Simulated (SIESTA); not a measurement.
## Sc2C in SIESTA: the effect of functional

The system is Sc2C, a slab with vacuum.

```xyz
6
Lattice="3.3328 0.0000 0.0000 -1.6664 2.8863 0.0000 0.0000 0.0000 23.1083" Properties=species:S:1:pos:R:3 pbc="T T T"
Sc    0.0000    1.9242    7.5000
C     0.0000    0.0000    8.7292
Sc    1.6664    0.9621    9.9584
Sc    0.0000    1.9242   13.1499
C     0.0000    0.0000   14.3791
Sc    1.6664    0.9621   15.6083
```

Alike in all runs:

```yaml
Program: SIESTA 5.4.2
Task: single point
Basis: DZP (energy shift 0.003 Ry; two zetas on semicore shells)
Grid_cutoff: 800 Ry
Energy_shift: 0.003 Ry
k_mesh: 9 × 9 × 1
Occupations: fermi-dirac, width 0.05 eV
Spin: no spin polarisation
```

Question: One run gave: largest force 1.01 eV/Å. Which functional did it use?
A. PBE
B. AM05
C. LDA
D. WC
E. RPBE

Answer: C.

```csv
functional,potentials or basis,largest force (eV/Å)
LDA,PseudoDojo 0.4 standard (LDA files),1.01
PBEsol,PseudoDojo 0.4 standard (PBEsol files),0.73
AM05,PseudoDojo 0.4 standard (PBEsol files),0.74
WC,PseudoDojo 0.4 standard (PBEsol files),0.71
PBE,PseudoDojo 0.4 standard (PBE files),0.64
PW91,PseudoDojo 0.4 standard (PBE files),0.63
revPBE,PseudoDojo 0.4 standard (PBE files),0.65
RPBE,PseudoDojo 0.4 standard (PBE files),0.65
BLYP,PseudoDojo 0.4 standard (PBE files),0.62
```

Caveats: the potentials were made for another functional, which shifts forces and pressure (some runs).

Timing: 9 timed runs behind this (inputs of 6 atoms) took 3.2 to 4.3 min of wall time each (median 3.5 min), on one thread of Arm Neoverse V1. Among them: LDA single point, 3.2 min; AM05 single point, 3.5 min; revPBE single point, 3.5 min; PBE single point, 3.6 min; PW91 single point, 4 min; WC single point, 4.3 min. Launch command of the longest: `siesta < Sc2C.fdf > Sc2C.out 2>&1`. This isn't a like-for-like benchmark. The hosts were shared with other jobs.
